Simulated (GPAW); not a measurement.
A run of GPAW 26.7.0 is set up as follows.

run.py

```python
from ase.calculators.mixing import SumCalculator
from ase.filters import FrechetCellFilter
from ase.io import read, write
from ase.optimize import LBFGS
from dftd4.ase import DFTD4
from gpaw import GPAW, PW

atoms = read('PtSe2.xyz')

calc = GPAW(mode=PW(600),
            xc='PBE',
            kpts={'size': (6, 6, 4), 'gamma': True},
            occupations={'name': 'fermi-dirac', 'width': 0.05},
            nbands=26,
            convergence={'density': 1e-05, 'energy': 1e-05},
            maxiter=150,
            txt='gpaw.txt')
atoms.calc = SumCalculator([calc, DFTD4(method='pbe')])
opt = LBFGS(FrechetCellFilter(atoms), trajectory='relax.traj', logfile='-')
done = opt.run(fmax=0.02, steps=40)
calc.write('gs.gpw')
write('result.traj', atoms)
print('Converged:', done)
print('Cell:', atoms.cell.cellpar().round(4))
print('Volume:', round(atoms.get_volume(), 4))
print(atoms.get_scaled_positions().round(5))
```

Contents of PtSe2.xyz:

```xyz
3
Lattice="3.7240000000 0.0000000000 0.0000000000 -1.8620000000 3.2250786037 0.0000000000 0.0000000000 0.0000000000 5.0620000000" Properties=species:S:1:pos:R:3 pbc="T T T"
Pt     0.0000000000      0.0000000000      0.0000000000
Se     1.8620000002      1.0750262011      3.7965000000
Se    -0.0000000002      2.1500524026      1.2655000000
```

Potentials or basis: GPAW PAW data sets (gpaw-data 1.2.1), pw.

Command:

```sh
$ OMP_NUM_THREADS=1 python run.py
```

Task: Predict the relaxed cell.

Result: a = 3.769 Å, b = 3.769 Å, c = 4.838 Å, α = 90.00°, β = 90.00°, γ = 120.00°.

Task: Estimate the relaxed volume.

Result: 19.84 Å³/atom.

Task: Predict the band gap on the k mesh.

Result: None (metal or under the smearing width).

Task: Predict the dispersion energy per atom.

Result: -0.512 eV.

Step by step:
| step | energy change (eV) | largest force (eV/Å) | pressure (GPa) | volume (Å³) |
| --- | --- | --- | --- | --- |
| 1 | 0.0000 | 0.6475 | 3.69 | 60.80 |
| 2 | -0.0181 | 0.4558 | 2.14 | 61.20 |
| 3 | -0.0335 | 0.1051 | -0.61 | 61.92 |
| 4 | -0.0345 | 0.0708 | -0.83 | 61.91 |
| 5 | -0.0404 | 0.0726 | -1.49 | 61.55 |
| 6 | -0.0463 | 0.1850 | -1.52 | 60.79 |
| 7 | -0.0508 | 0.1938 | -0.79 | 59.97 |
| 8 | -0.0533 | 0.0972 | 0.16 | 59.50 |
| 9 | -0.0540 | 0.0368 | 0.47 | 59.45 |
| 10 | -0.0547 | 0.0068 | 0.60 | 59.43 |
| 11 | -0.0559 | 0.0457 | 0.53 | 59.45 |
| 12 | -0.0564 | 0.0333 | 0.24 | 59.50 |
| 13 | -0.0566 | 0.0086 | 0.04 | 59.53 |

Caveat: the real-space grid changes only in steps as the cell moves; pairwise dispersion overbinds metals, which lowers pressure and volume. Spin-orbit coupling is left out, which matters for the levels of Pt.

The PBE+D4 cell relaxation behind this (3 atoms in its input) took 8.2 min of wall time on one thread of Arm Neoverse V1. The host was shared with other jobs, which can slow a run.
